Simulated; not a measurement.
## Ca$_{3}$PbO: strain energy, fitted

Ca$_{3}$PbO, Pm-3m, a = 4.799 Å. The structure is a COD entry; whether it is the stable form wasn't checked. The program: PBEsol, PAW, 420 eV, Γ-centred 8×8×8 mesh on 5 atoms, Gaussian smearing 0.10 eV; no spin polarisation. Series: biaxial strain in the a-b plane, c and atoms relaxed; x is the strain in per cent. y is the free energy over the unstrained cell, V0 = 22.111 Å³/atom.

```
x (%) y (meV/atom)
 -3.0             ?
 -2.0          7.47
 -1.0          1.81
  0.0          0.00
  1.0          1.70
  2.0          6.56
  3.0         14.25
```

Q: Fit y = c2 x² + c3 x³ to the other rows, turn c2 into a modulus, and predict the missing energy.

A: Least squares on the rows shown. y = 1.7538 x² − 0.056836 x³. In eV per unit strain² c2 is 17.54; M is the biaxial modulus (E = M V0 ε²): 17.54 × 160.2 / (22.111) = 127 GPa. At x = -3.0 the fit asked for gives 17.32 meV/atom. The run gave 17.36 meV/atom, so the fit is 0.04 meV/atom too low, a small miss on the scale of the series.

Spin–orbit coupling is left out, which can shift energies with elements as heavy as these.

Wall time of the runs with 5 atoms in the input, where recorded: PBEsol single point, 7.7 s; PBEsol cell relaxation (6 runs), 45 to 62 s each. They ran on one thread of Arm Neoverse V1. This isn't a like-for-like benchmark. The hosts were shared, so the times are rough. The program was a development build.
